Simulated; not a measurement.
MnPt (P4/mmm); volume scaled by 0.86.

```yaml
crystal:
  lattice:
    - [2.69124, 0.00000, 0.00000]
    - [0.00000, 2.69124, 0.00000]
    - [0.00000, 0.00000, 3.48054]
  atoms:
    - { symbol: Mn, position: [0.00000, 0.00000, 0.00000] }
    - { symbol: Pt, position: [0.50000, 0.50000, 0.50000] }
```

The reference geometry is a structure as deposited in COD; nothing is relaxed.

Settings: PBE, 12×12×9 k mesh, Fermi–Dirac smearing of 0.05 eV. PAW means the program on its default frozen-core files. Site moments are integrated in spheres about the atoms. Start moments (μB): Mn1 4.

Iteration by iteration:

```tsv
iteration	Harris–Foulkes energy less the last (meV)	density residual (eV)	M (μB)	∫|m| (μB)
1	-656.253	4.7e+00	2.1837	2.2846
2	168.527	2.1e+00	2.6297	2.7023
3	-228.918	1.4e+00	2.8162	2.8626
4	77.676	2.2e-02	3.1199	3.1787
5	15.132	3.5e-02	3.1852	3.2573
6	1.642	1.9e-03	3.1871	3.2628
7	-0.217	6.0e-04	3.2057	3.2835
8	-0.008	8.9e-06	3.1986	3.2769
9	0.000	7.8e-06	3.2037	3.2820
10	-0.007	4.3e-05	3.2023	3.2806
11	-0.005	3.3e-05	3.2054	3.2838
12	0.000	4.7e-06	3.2058	3.2841
13	0.002	1.0e-07	3.2059	3.2843
14	0.002	5.1e-09	3.2063	3.2847
15	0.002	1.2e-09	3.2063	3.2847
16	0.002	1.2e-09	3.2063	3.2847
17	-192.479	2.2e+00	2.2133	2.3025
18	7.922	6.2e-02	2.5324	2.6076
19	0.623	3.5e-04	3.1183	3.1960
20	0.000	3.1e-05	3.2019	3.2804
```

Site moments (μB): Mn1 2.88, Pt2 0.26. Cell moment 3.21 μB.

Spin–orbit coupling is left out although heavy atoms are present. These are results for the start and cell typed. The real compound can order otherwise, in a larger cell, or not at all, since semilocal functionals at zero temperature often overstate magnetism.

The run behind this (2 atoms in its input) took 43 s of wall time on one thread of Arm Neoverse V2, with a peak memory of 0.75 GiB. Command: `dft run input.yaml --threads 1 --pin off --max-ram 3072MiB --backend cpu --events-out ev --progress --plain --runs-dir out`. The host was shared with other jobs. The program was a development build.
